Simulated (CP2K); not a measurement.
Here is a CP2K 2026.2 calculation.

The input in2au_scf.inp:

```
&GLOBAL
  PROJECT in2au_scf
  RUN_TYPE ENERGY_FORCE
  PRINT_LEVEL LOW
&END GLOBAL
&FORCE_EVAL
  METHOD QS
  STRESS_TENSOR ANALYTICAL
  &DFT
    BASIS_SET_FILE_NAME BASIS_MOLOPT_UZH
    POTENTIAL_FILE_NAME POTENTIAL_UZH
    &MGRID
      CUTOFF 500
      REL_CUTOFF 60
      NGRIDS 4
    &END MGRID
    &QS
      METHOD GPW
      EPS_DEFAULT 1.0E-10
    &END QS
    &KPOINTS
      SCHEME MONKHORST-PACK 7 7 7
      GAMMA_CENTERED T
      SYMMETRY T
      SYMMETRY_BACKEND SPGLIB
    &END KPOINTS
    &SCF
      SCF_GUESS ATOMIC
      EPS_SCF 1.0E-6
      MAX_SCF 100
      ADDED_MOS 15
      CHOLESKY OFF
      EPS_EIGVAL 1.0E-7
      &DIAGONALIZATION ON
        ALGORITHM STANDARD
      &END DIAGONALIZATION
      &MIXING ON
        METHOD BROYDEN_MIXING
        ALPHA 0.4
        BETA 1.5
        NBUFFER 8
      &END MIXING
      &SMEAR ON
        METHOD FERMI_DIRAC
        ELECTRONIC_TEMPERATURE 580.23
      &END SMEAR
    &END SCF
    &XC
      &XC_FUNCTIONAL
        &GGA_X_PBE_SOL
        &END GGA_X_PBE_SOL
        &GGA_C_PBE_SOL
        &END GGA_C_PBE_SOL
      &END XC_FUNCTIONAL
    &END XC
    &PRINT
      &KPOINTS ON
      &END KPOINTS
      &MULLIKEN ON
      &END MULLIKEN
      &MO ON
        ENERGIES T
        OCCUPATION_NUMBERS T
        &EACH
          QS_SCF 0
        &END EACH
        ADD_LAST NUMERIC
      &END MO
      &LOWDIN ON
      &END LOWDIN
      &HIRSHFELD ON
        SHAPE_FUNCTION DENSITY
      &END HIRSHFELD
    &END PRINT
  &END DFT
  &SUBSYS
    &CELL
      A 4.5976082913 0.0000000000 0.0000000000
      B 2.2988041456 3.9816455769 0.0000000000
      C 2.2988041456 1.3272151923 3.7539314503
      PERIODIC XYZ
    &END CELL
    &COORD
      SCALED
      Au  0.0000000000 0.0000000000 0.0000000000
      In  0.7500000000 0.7500000000 0.7500000000
      In  0.2500000000 0.2500000000 0.2500000000
    &END COORD
    &KIND Au
      BASIS_SET TZVP-MOLOPT-PBE-GTH-q11
      POTENTIAL GTH-PBE-q11
    &END KIND
    &KIND In
      BASIS_SET TZVP-MOLOPT-PBE-GTH-q13
      POTENTIAL GTH-PBE-q13
    &END KIND
    &PRINT
      &ATOMIC_COORDINATES ON
      &END ATOMIC_COORDINATES
      &CELL ON
      &END CELL
    &END PRINT
  &END SUBSYS
  &PRINT
    &FORCES ON
    &END FORCES
    &STRESS_TENSOR ON
    &END STRESS_TENSOR
  &END PRINT
&END FORCE_EVAL
```

Potentials or basis: POTENTIAL_UZH Au GTH-PBE-q11, In GTH-PBE-q13; TZVP-MOLOPT-PBE-GTH basis.

Launch:

```console
$ OMP_NUM_THREADS=1 cp2k.psmp -i in2au_scf.inp -o in2au_scf.out
```

What does it give for the Hirshfeld charges?

Au -0.03; In +0.02 e.

Predict the band gap on the k mesh.

none (metal or under the smearing width).

What does it give for the pressure?

3.1 GPa.

Caveat: the potentials were made for another functional, which shifts forces and pressure; the basis of atomic orbitals isn't converged, which shifts pressures, moduli and gaps. The run has no spin-orbit coupling, so splittings on Au are missing.

Timing: the PBEsol single point behind this (3 atoms in its input) took 3 min of wall time on one thread of Arm Neoverse V1. The host was shared with other jobs, which can slow a run.
